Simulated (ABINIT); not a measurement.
The system is ZrB.

```
Zr B
1.0
     0.00000    2.32500    2.32500
     2.32500    0.00000    2.32500
     2.32500    2.32500    0.00000
Zr B
1 1
Direct
  0.00000 0.00000 0.00000
  0.50000 0.50000 0.50000
```

```yaml
Program: ABINIT 10.8.3 (patched build)
Task: single point
Functional: PBEsol
Potentials_or_basis: PseudoDojo NC SR PBEsol v0.4.1 standard
Cutoff: 1034 eV
k_mesh: 10 × 10 × 10
Occupations: fermi-dirac, width 0.05 eV
Spin: no spin polarisation
```

On this cell: pressure 29.3 GPa; largest force zero by symmetry; band gap on the k mesh none (metal or under the smearing width).

The same run follows on a disturbed copy (atoms moved at random, drawn with an rms of 0.05 Å):

```xyz
2
Lattice="0.0000 2.3250 2.3250 2.3250 0.0000 2.3250 2.3250 2.3250 0.0000" Properties=species:S:1:pos:R:3 pbc="T T T"
Zr    0.0327    0.0060    0.0193
B     2.3402    2.3660    2.3105
```

What changes?

The energy (extrapolated to zero smearing) moves by +6.4 meV/atom; pressure 29.5 GPa; largest force 0.507 eV/Å; band gap on the k mesh none (metal or under the smearing width).

Forces in eV/Å, atoms in the order of the input:
```
Zr  -0.171  0.343 -0.331
B    0.171 -0.343  0.331
```

Stress tensor (GPa, compression positive):
```
29.33  0.07 -0.07
 0.07 29.58  0.13
-0.07  0.13 29.56
```

Caveats: the pressure on the cell as given is tens of GPa (some runs).

Timing: of two timed runs behind this (PBEsol single point; inputs of 2 atoms), the shorter needed 29 s of wall time and the longer 5.3 min, on one thread of Arm Neoverse V1. Launch command: `abinit run.abi > log 2>&1`. The hosts were shared with other jobs, which can slow a run.
